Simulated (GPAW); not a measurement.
Wanted: an ASE script for a GPAW 26.7.0 run.

- Task: equation of state
- Functional: revPBE
- Dispersion: D4
- Potentials or basis: the program's PAW data sets (release 1.2.1) made for this functional
- Cutoff: 600 eV
- Basis: pw
- k mesh: 8 × 8 × 8
- Occupations: fermi-dirac, width 0.05 eV
- Spin: no spin polarisation
- Maxiter: 150
- Eos scales: [0.94, 0.96, 0.98, 1.0, 1.02, 1.04, 1.06]

The structure of AlAs lies in AlAs.cif:

```cif
data_AlAs
_cell_length_a 5.66080000
_cell_length_b 5.66080000
_cell_length_c 5.66080000
_cell_angle_alpha 90.00000000
_cell_angle_beta 90.00000000
_cell_angle_gamma 90.00000000
_space_group_name_H-M_alt 'F-43m'
_space_group_name_Hall 'F -4 2 3'
_space_group_IT_number 216
loop_
_space_group_symop_operation_xyz
'x,y,z'
'y,-x,-z'
'-x,-y,z'
'-y,x,-z'
'x,-y,-z'
'y,x,z'
'-x,y,-z'
'-y,-x,z'
'z,x,y'
'-z,y,-x'
'z,-x,-y'
'-z,-y,x'
'-z,x,-y'
'z,y,x'
'-z,-x,y'
'z,-y,-x'
'y,z,x'
'-x,-z,y'
'-y,z,-x'
'x,-z,-y'
'-y,-z,x'
'x,z,y'
'y,-z,-x'
'-x,z,-y'
'x,y+1/2,z+1/2'
'y,-x+1/2,-z+1/2'
'-x,-y+1/2,z+1/2'
'-y,x+1/2,-z+1/2'
'x,-y+1/2,-z+1/2'
'y,x+1/2,z+1/2'
'-x,y+1/2,-z+1/2'
'-y,-x+1/2,z+1/2'
'z,x+1/2,y+1/2'
'-z,y+1/2,-x+1/2'
'z,-x+1/2,-y+1/2'
'-z,-y+1/2,x+1/2'
'-z,x+1/2,-y+1/2'
'z,y+1/2,x+1/2'
'-z,-x+1/2,y+1/2'
'z,-y+1/2,-x+1/2'
'y,z+1/2,x+1/2'
'-x,-z+1/2,y+1/2'
'-y,z+1/2,-x+1/2'
'x,-z+1/2,-y+1/2'
'-y,-z+1/2,x+1/2'
'x,z+1/2,y+1/2'
'y,-z+1/2,-x+1/2'
'-x,z+1/2,-y+1/2'
'x+1/2,y,z+1/2'
'y+1/2,-x,-z+1/2'
'-x+1/2,-y,z+1/2'
'-y+1/2,x,-z+1/2'
'x+1/2,-y,-z+1/2'
'y+1/2,x,z+1/2'
'-x+1/2,y,-z+1/2'
'-y+1/2,-x,z+1/2'
'z+1/2,x,y+1/2'
'-z+1/2,y,-x+1/2'
'z+1/2,-x,-y+1/2'
'-z+1/2,-y,x+1/2'
'-z+1/2,x,-y+1/2'
'z+1/2,y,x+1/2'
'-z+1/2,-x,y+1/2'
'z+1/2,-y,-x+1/2'
'y+1/2,z,x+1/2'
'-x+1/2,-z,y+1/2'
'-y+1/2,z,-x+1/2'
'x+1/2,-z,-y+1/2'
'-y+1/2,-z,x+1/2'
'x+1/2,z,y+1/2'
'y+1/2,-z,-x+1/2'
'-x+1/2,z,-y+1/2'
'x+1/2,y+1/2,z'
'y+1/2,-x+1/2,-z'
'-x+1/2,-y+1/2,z'
'-y+1/2,x+1/2,-z'
'x+1/2,-y+1/2,-z'
'y+1/2,x+1/2,z'
'-x+1/2,y+1/2,-z'
'-y+1/2,-x+1/2,z'
'z+1/2,x+1/2,y'
'-z+1/2,y+1/2,-x'
'z+1/2,-x+1/2,-y'
'-z+1/2,-y+1/2,x'
'-z+1/2,x+1/2,-y'
'z+1/2,y+1/2,x'
'-z+1/2,-x+1/2,y'
'z+1/2,-y+1/2,-x'
'y+1/2,z+1/2,x'
'-x+1/2,-z+1/2,y'
'-y+1/2,z+1/2,-x'
'x+1/2,-z+1/2,-y'
'-y+1/2,-z+1/2,x'
'x+1/2,z+1/2,y'
'y+1/2,-z+1/2,-x'
'-x+1/2,z+1/2,-y'
loop_
_atom_site_label
_atom_site_type_symbol
_atom_site_symmetry_multiplicity
_atom_site_Wyckoff_symbol
_atom_site_fract_x
_atom_site_fract_y
_atom_site_fract_z
_atom_site_occupancy
As1 As 4 c 0.2500000000 0.2500000000 0.2500000000 1
Al1 Al 4 a 0.0000000000 0.0000000000 0.0000000000 1
```

The input as run:

run.py

```python
import spglib
from ase import Atoms
from ase.calculators.mixing import SumCalculator
from ase.eos import EquationOfState
from ase.io import Trajectory, read
from ase.units import GPa
from dftd4.ase import DFTD4
from gpaw import GPAW, PW

atoms = read('AlAs.cif')
cell, positions, numbers = spglib.find_primitive(
    (atoms.cell[:], atoms.get_scaled_positions(), atoms.numbers), symprec=1e-4)
atoms = Atoms(numbers, cell=cell, scaled_positions=positions, pbc=True)

traj = Trajectory('eos.traj', 'w')
volumes, energies = [], []
for x in [0.94, 0.96, 0.98, 1.0, 1.02, 1.04, 1.06]:
    a = atoms.copy()
    a.set_cell(atoms.cell * x**(1 / 3), scale_atoms=True)
    calc = GPAW(mode=PW(600),
                xc='revPBE',
                kpts={'size': (8, 8, 8), 'gamma': True},
                occupations={'name': 'fermi-dirac', 'width': 0.05},
                nbands=11,
                convergence={'density': 1e-05, 'energy': 1e-05},
                maxiter=150,
                txt=f'eos-{x:.2f}.txt')
    a.calc = SumCalculator([calc, DFTD4(method='revpbe')])
    energies.append(a.get_potential_energy())
    volumes.append(a.get_volume())
    p = -a.get_stress()[:3].mean() / GPa
    calc.write(f'eos-{x:.2f}.gpw')
    traj.write(a)
    print(f'{x:.2f} {volumes[-1]:10.4f} A^3 {energies[-1]:14.6f} eV {p:9.3f} GPa', flush=True)

v0, e0, B = EquationOfState(volumes, energies, eos='birchmurnaghan').fit()
print(f'V0 = {v0:.4f} A^3, E0 = {e0:.6f} eV, B0 = {B / GPa:.2f} GPa')
```

Potentials or basis: the program's PAW data sets (release 1.2.1) made for this functional, pw.

Launch:

```bash
$ OMP_NUM_THREADS=1 python run.py
```

It gave:

* Equilibrium volume: 22.57 Å³/atom
* Bulk modulus: 76 GPa
* Pressure derivative of the bulk modulus: 4.3

Run time: 80 s on 1 thread of Arm Neoverse V1 (shared host), peak memory 0.24 GiB.
